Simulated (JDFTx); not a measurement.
Set up this calculation in JDFTx 1.7.0 (patched build), as the native input.

```
Task                                    : single point
Functional                              : PBEsol
Potentials or basis                     : PseudoDojo-SR-PBEsol-0.4.1-standard with smoothed tails
Cutoff                                  : 980 eV
Density cutoff                          : 7837 eV
k mesh                                  : 7 × 7 × 7
Occupations                             : fermi-dirac, width 0.05 eV
Spin                                    : no spin polarisation
Local potential set to -Z/r beyond      : 6 bohr
Bands                                   : 27
Density cutoff over wavefunction cutoff : 8
Max SCF steps                           : 100
SCF threshold on the energy             : 1e-09 Ha
Solver of the electrons                 : scf
Further solve for the empty bands       : yes
```

Crystal: SnS.

```
Sn S
1.0
     2.07400   -5.74000    0.00000
     2.07400    5.74000    0.00000
     0.00000    0.00000    4.17700
Sn S
2 2
Cartesian
  2.0740 4.3624 3.1327
  2.0740 -4.3624 1.0442
  2.0740 1.7335 3.1327
  2.0740 -1.7335 1.0442
```

Measurements of this composition are mostly on another form, of space group No. 62.

One way to write it, as run:

SnS.in

```
lattice \
    3.9192919825     3.9192919825     0.0000000000 \
  -10.8470279554    10.8470279554     0.0000000000 \
    0.0000000000     0.0000000000     7.8933860226
coords-type Lattice
ion Sn     0.1200000000     0.8800000000     0.7500000000 1
ion Sn     0.8800000000     0.1200000000     0.2500000000 1
ion S      0.3490000000     0.6510000000     0.7500000000 1
ion S      0.6510000000     0.3490000000     0.2500000000 1

ion-species pseudo/Sn.upf
ion-species pseudo/S.upf
elec-cutoff 36 288
elec-ex-corr gga-PBEsol
kpoint-folding 7 7 7
elec-smearing Fermi 0.0018374661
elec-n-bands 27
electronic-SCF nIterations 100 energyDiffThreshold 1e-09
electronic-minimize nIterations 30 energyDiffThreshold 1e-7
converge-empty-states yes
forces-output-coords Cartesian

dump-name run.$VAR
dump End Ecomponents EigStats BandEigs Kpoints Forces Stress ElecDensity Dtot KEdensity
```

Potentials or basis: PseudoDojo-SR-PBEsol-0.4.1-standard with smoothed tails.

The run is started by

```sh
$ jdftx -c 1 -i SnS.in -o SnS.out
```

It gave:

```yaml
Pressure: -4.2 GPa
Largest_force: 0.461 eV/Å
Band_gap_on_the_k_mesh: 0.78 eV, indirect (least direct gap 0.90 eV)
Loewdin_charges: Sn +0.43; S -0.36 e
```

Caveat: spin-orbit coupling is left out, which moves the levels of the heavy elements; an odd mesh through Γ misses points on the zone boundary, where band edges often lie; the cell was measured hot, at 905 K.

Run time: 13 min on 1 thread of Arm Neoverse V1, with other jobs on the host, peak memory 0.77 GiB.
